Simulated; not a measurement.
Space group Pm-3m (No. 221). a = 4.502 Å, b = 4.502 Å, c = 4.502 Å, α = 90.00°, β = 90.00°, γ = 90.00°
```
atom site symmetry x y z
  Sc    3c    4/mm.m  0.0000  0.5000  0.5000
  Al    1a m-3m  0.0000  0.0000  0.0000
   C    1b m-3m  0.5000  0.5000  0.5000
```

Equation of state of this Sc$_{3}$AlC structure (not necessarily the ground state), with shape and atoms relaxed at each volume where symmetry leaves them free. It has no gap at any of these volumes. Computed with an electronic-structure code, DFT r2SCAN, scalar-relativistic, plane waves, PAW.

Cutoff 500 eV; k points 8×8×8 on the computed 5-atom cell (Γ-centred); Gaussian smearing, width 0.10 eV; no spin polarisation.

```
V (Å³/atom) E − E(largest V) (meV/atom) P (GPa)
     17.159                         4.21     7.37
     17.707                       -14.05     3.41
     18.255                       -19.73     0.00
     18.802                       -14.56    -2.95
     19.350                         0.00    -5.50
```

Q: Fit a third-order Birch–Murnaghan equation to E(V).

A: V0 = 18.25 Å³/atom, B0 = 106 GPa, B0' = 3.9.

Wall-clock times with 5 atoms in the input, where recorded: r2SCAN single point (4 runs), 23 to 28 s each; r2SCAN cell relaxation, 95 s. They ran on one thread (processor not recorded). This isn't a like-for-like benchmark. The program was a development build.
